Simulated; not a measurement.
Runs of the program on ZnO (zincite). Symmetry: P6_3mc, No. 186, hexagonal system. Conventional cell: a = 3.249 Å, b = 3.249 Å, c = 5.206 Å, α = 90.00°, β = 90.00°, γ = 120.00°. Zn (site symmetry 3m) has 4 O at 1.97 to 1.98 Å as nearest neighbours. Around O (site symmetry 3m) lie 4 Zn at 1.97 to 1.98 Å.

| task | level | cell | target pressure (GPa) | points for each segment of the path | gap on the mesh (eV) | pressure (GPa) | relaxed volume (Å³/atom) |
| --- | --- | --- | --- | --- | --- | --- | --- |
| relaxation of cell and atoms | LDA | relaxed to 20 GPa | 20 | - | 0.95 | 20.0 | - |
| relaxation of cell and atoms | revPBE+D3(BJ) | relaxed | - | - | 0.84 | 0.0 | 12.08 |
| relaxation of the atoms | PBE | atoms relaxed | - | - | 0.80 | 4.9 | - |
| relaxation of cell and atoms | revPBE+D4 | relaxed | - | - | (a) | 0.0 | (b) |
| band structure | LDA | as given | - | 14 | (d) | -7.1 | - |
| relaxation of cell and atoms | revPBE | relaxed | - | - | (c) | 0.0 | 12.64 |
| relaxation of cell and atoms | LDA | relaxed to 30 GPa | 30 | - | 1.00 | 30.0 | - |

Alike in all rows: potentials or basis built-in PAW; no spin polarisation; k mesh 7 × 7 × 4; cutoff (eV) 420; smearing fermi-dirac 0.05 eV.

Q: Estimate the missing entries.

A: (a) 0.85; (b) 11.99; (c) 0.78; (d) 0.73.

Caveats: odd divisions of the mesh miss points on the zone boundary, where band edges often lie, so the gap on the mesh can be too wide (some runs); the PAW data sets come from PBE, with cores solved anew for the run's functional, which leaves a small shift of forces and pressure (some runs); the plane-wave basis is chosen anew once the cell has moved, so the energies of steps on either side of that aren't comparable (some runs); the thresholds are loose for stress (some runs); the volume moved by over 15 % (some runs).

Wall-clock times with 4 atoms in the input: PBE relaxation, 5.8 s; LDA band structure, 6.5 s; revPBE+D3(BJ) cell relaxation, 11 s; revPBE+D4 cell relaxation, 13 s; revPBE cell relaxation, 15 s; LDA cell relaxation (2 runs), 14 to 16 s each. They ran on 2 threads of Arm Neoverse V1. Launch command: `dft run input.yaml --threads 2 --pin off --max-ram 5632MiB --backend cpu --events-out ev --progress --plain --runs-dir out`. This isn't a like-for-like benchmark. The hosts were shared, and the program was a development build.
